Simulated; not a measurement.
Crystal: ZrO2.

```xyz
12
Lattice="5.2600 0.0000 0.0000 0.0000 5.0680 0.0000 0.0000 0.0000 5.0770" Properties=species:S:1:pos:R:3 pbc="T T T"
Zr    2.7878    3.7148    1.2692
Zr    2.4722    1.3532    3.8077
Zr    0.1578    1.3532    1.2692
Zr    5.1022    3.7148    3.8077
O     3.8345    2.3465    2.5385
O     1.4255    2.7215    0.0000
O     1.2045    2.7215    2.5385
O     4.0555    2.3465    0.0000
O     4.5289    4.7234    2.0003
O     0.7311    0.3446    4.5388
O     1.8989    0.3446    2.0003
O     3.3611    4.7234    4.5388
```

Measurements of this composition are mostly on another form, of space group No. 14.

| Item | Value |
| --- | --- |
| Program | unnamed code |
| Task | relaxation of cell and atoms |
| Functional | BLYP |
| Dispersion | D3(BJ) |
| Potentials or basis | built-in PAW |
| Cutoff | 420 eV (not typed: the program's choice for these potentials) |
| k mesh | 5 × 5 × 5 |
| Occupations | fermi-dirac, width 0.05 eV |
| Spin | no spin polarisation |

At the start: volume 11.28 Å³/atom.

Q: Where does the relaxation end?

A: It ends after 9 steps and the volume is 11.47 Å³/atom (+1.7 %); space group Pca2_1 (No. 29, to 0.05 Å).

The path:
```tsv
step	energy change (eV)	largest force (eV/Å)	volume (Å³)
1	0.0000	0.2715	135.34
2	-0.0282	0.1086	138.29
3	-0.0349	0.0935	137.84
4	-0.0374	0.0918	137.44
5	-0.0392	0.0243	137.48
6	-0.0390	0.0037	137.56
7	-0.0515	0.0039	137.56
8	-0.0510	0.0011	137.67
9	-0.0516	0.0011	137.67
```

Final structure:
```
Zr O
1.0
     5.30029    0.00000    0.00000
     0.00000    5.08268    0.00000
     0.00000    0.00000    5.11017
Zr O
4 8
Cartesian
  2.8136 3.7282 1.2880
  2.4867 1.3545 3.8431
  0.1635 1.3545 1.2880
  5.1368 3.7282 3.8431
  3.8729 2.3459 2.5568
  1.4274 2.7368 0.0017
  1.2227 2.7368 2.5568
  4.0776 2.3459 0.0017
  4.5947 4.7332 2.0012
  0.7056 0.3495 4.5563
  1.9445 0.3495 2.0012
  3.3558 4.7332 4.5563
```

Caveat: the plane-wave basis is chosen anew once the cell has moved, so the energies of steps on either side of that aren't comparable; the pressure holds a Pulay correction of +0.8 GPa for the finite cutoff; the PAW data sets come from PBE, with cores solved anew for the run's functional, which leaves a small shift of forces and pressure.

The BLYP+D3(BJ) cell relaxation behind this (12 atoms in its input) needed 62 s of wall time on 4 threads of Arm Neoverse V1, with a peak memory of 0.57 GiB. Command: `dft run input.yaml --threads 4 --pin off --max-ram 11264MiB --backend cpu --events-out ev --progress --plain --runs-dir out`. The host was shared with other jobs. The program was a development build.
